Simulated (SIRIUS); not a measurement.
NbRu:

```xyz
2
Lattice="3.1840 0.0000 0.0000 0.0000 3.1840 0.0000 0.0000 0.0000 3.1840" Properties=species:S:1:pos:R:3 pbc="T T T"
Ru    1.5920    1.5920    1.5920
Nb    0.0000    0.0000    0.0000
```

* Program: SIRIUS 7.10.0
* Task: single point
* Functional: PBEsol
* Potentials or basis: PseudoDojo 0.4.1 PBEsol standard (scalar relativistic)
* Cutoff: 1152 eV
* Density cutoff: 4606 eV
* k mesh: 8 × 8 × 8
* Occupations: fermi-dirac, width 0.05 eV
* Spin: no spin polarisation

On this cell: pressure -9.4 GPa; largest force zero by symmetry; band gap on the k mesh none (metal or under the smearing width).

The same run follows on a disturbed copy (atoms moved at random, drawn with an rms of 0.05 Å):

```
Ru Nb
1.0
     3.18400    0.00000    0.00000
     0.00000    3.18400    0.00000
     0.00000    0.00000    3.18400
Ru Nb
1 1
Direct
  0.50359 0.50824 0.50945
  0.00849 0.99990 0.00095
```

Task: What changes?

Result: The energy (extrapolated to zero smearing) moves by +0.7 meV/atom; pressure -9.3 GPa; largest force 0.071 eV/Å; band gap on the k mesh none (metal or under the smearing width).

Forces in eV/Å, atoms in the order of the input:
```
Ru   0.027 -0.046 -0.047
Nb  -0.027  0.046  0.047
```

Of two timed runs behind this (PBEsol single point; inputs of 2 atoms), the shorter took 94 s of wall time and the longer 5.5 min, on one thread of Arm Neoverse N1 or Arm Neoverse V2. The hosts were shared with other jobs.
